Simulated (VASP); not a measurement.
ThSi2:

```
Th Si
1.0
     3.98500    0.00000    0.00000
    -1.99250    3.45111    0.00000
     0.00000    0.00000    4.22000
Th Si
1 2
Direct
  0.00000 0.00000 0.00000
  0.66667 0.33333 0.50000
  0.33333 0.66667 0.50000
```

```yaml
Program: VASP 6.6.1
Task: single point
Functional: PBE
Potentials_or_basis: VASP PAW PBE potentials, release 64 (Th, Si)
Cutoff: 520 eV
k_mesh: 8 × 8 × 6
Occupations: fermi-dirac, width 0.05 eV
Spin: no spin polarisation
```

On this cell: pressure 6.9 GPa; largest force under 0.003 eV/Å; band gap on the k mesh none (metal or under the smearing width).

The same run follows on a disturbed copy (atoms moved at random, drawn with an rms of 0.05 Å):

```
CELL_PARAMETERS angstrom
3.98500 0.00000 0.00000
-1.99250 3.45111 0.00000
0.00000 0.00000 4.22000
ATOMIC_POSITIONS crystal
Th 0.99729 0.98693 0.98934
Si 0.67387 0.32991 0.49725
Si 0.34101 0.67108 0.49494
```

Problem. What does the disturbed cell give?

Solution. The energy (extrapolated to zero smearing) moves by +5.6 meV/atom; pressure 7.0 GPa; largest force 0.479 eV/Å; band gap on the k mesh none (metal or under the smearing width).

Forces in eV/Å, atoms in the order of the input:
```
Th   0.075  0.258  0.347
Si  -0.179  0.183 -0.189
Si   0.104 -0.440 -0.158
```

Stress tensor (GPa, compression positive):
```
8.61 0.29 0.03
0.29 9.86 0.09
0.03 0.09 2.64
```

Caveats: spin-orbit coupling is left out, which moves the levels of the heavy elements.

Time and hardware: of two timed runs behind this (PBE single point; inputs of 3 atoms), the shorter took 42 s of wall time and the longer 3.8 min, on one MPI rank of Intel Xeon Platinum 8488C (Sapphire Rapids). Launch command: `mpirun -np 1 vasp_std > vasp.out`. The hosts were shared with other jobs, which can slow a run.
